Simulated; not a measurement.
Input, command and steps of a relaxation.

```yaml
crystal:
  lattice:
    - [0.0, 2.7348074278, 2.7348074278]
    - [2.7348074278, 0.0, 2.7348074278]
    - [2.7348074278, 2.7348074278, 0.0]
  atoms:
    - { symbol: Ge, position: [0.0, 0.0, 0.0] }
    - { symbol: Si, position: [0.25, 0.25, 0.25] }
basis:
  ecutwfc: 420
kpoints:
  mp_grid: { grid: [12, 12, 12] }
hamiltonian:
  xc: pbesol
scf:
  occupations: { method: gaussian, width: 0.02 }
output:
  forces: true
  stress: true
  eigenvalues: true
relax:
  adjacent_minimum: "off"
  f_tol: 0.01
  max_steps: 60
  cell: { stress_tol: 0.1 }
```

```bash
dft run input.yaml --threads 1 --pin off --max-ram 2560MiB --backend cpu --events-out ev --progress --plain --runs-dir out
```

The calculation used DFT PBEsol, scalar-relativistic, plane waves, PAW.

Of 4 frames 4 are shown, positions in Å and forces in eV/Å; the SCF threshold varies from step to step. Steps run on the plane waves of an earlier cell, with a Pulay correction in the pressure. The basis is chosen afresh for the last frame, the zero of the energies, and at times for earlier ones too; energy and pressure step there, also at an unchanged geometry.

```xyz
2
Lattice="0.0000 2.7348 2.7348 2.7348 0.0000 2.7348 2.7348 2.7348 0.0000" Properties=species:S:1:pos:R:3:forces:R:3 pbc="T T T" step=1 free_energy_over_end_meV_per_atom=8.22 pressure_GPa=3.40
Ge    0.0000    0.0000    0.0000    0.0000    0.0000    0.0000
Si    1.3674    1.3674    1.3674    0.0000    0.0000    0.0000
2
Lattice="0.0000 2.7615 2.7615 2.7615 0.0000 2.7615 2.7615 2.7615 0.0000" Properties=species:S:1:pos:R:3:forces:R:3 pbc="T T T" step=2 free_energy_over_end_meV_per_atom=0.59 pressure_GPa=0.77
Ge    0.0000    0.0000    0.0000    0.0000    0.0000    0.0000
Si    1.3807    1.3807    1.3807    0.0000    0.0000    0.0000
2
Lattice="0.0000 2.7695 2.7695 2.7695 0.0000 2.7695 2.7695 2.7695 0.0000" Properties=species:S:1:pos:R:3:forces:R:3 pbc="T T T" step=3 free_energy_over_end_meV_per_atom=0.15 pressure_GPa=0.05
Ge    0.0000    0.0000    0.0000    0.0000    0.0000    0.0000
Si    1.3847    1.3847    1.3847    0.0000    0.0000    0.0000
2
Lattice="0.0000 2.7695 2.7695 2.7695 0.0000 2.7695 2.7695 2.7695 0.0000" Properties=species:S:1:pos:R:3:forces:R:3 pbc="T T T" step=4 free_energy_over_end_meV_per_atom=0.00 pressure_GPa=0.06
Ge    0.0000    0.0000    0.0000    0.0000    0.0000    0.0000
Si    1.3847    1.3847    1.3847    0.0000    0.0000    0.0000
```

It took 14 s on 1 thread of Intel(R) Xeon(R) 6975P-C (Granite Rapids), on a shared host, peak memory 0.42 GiB.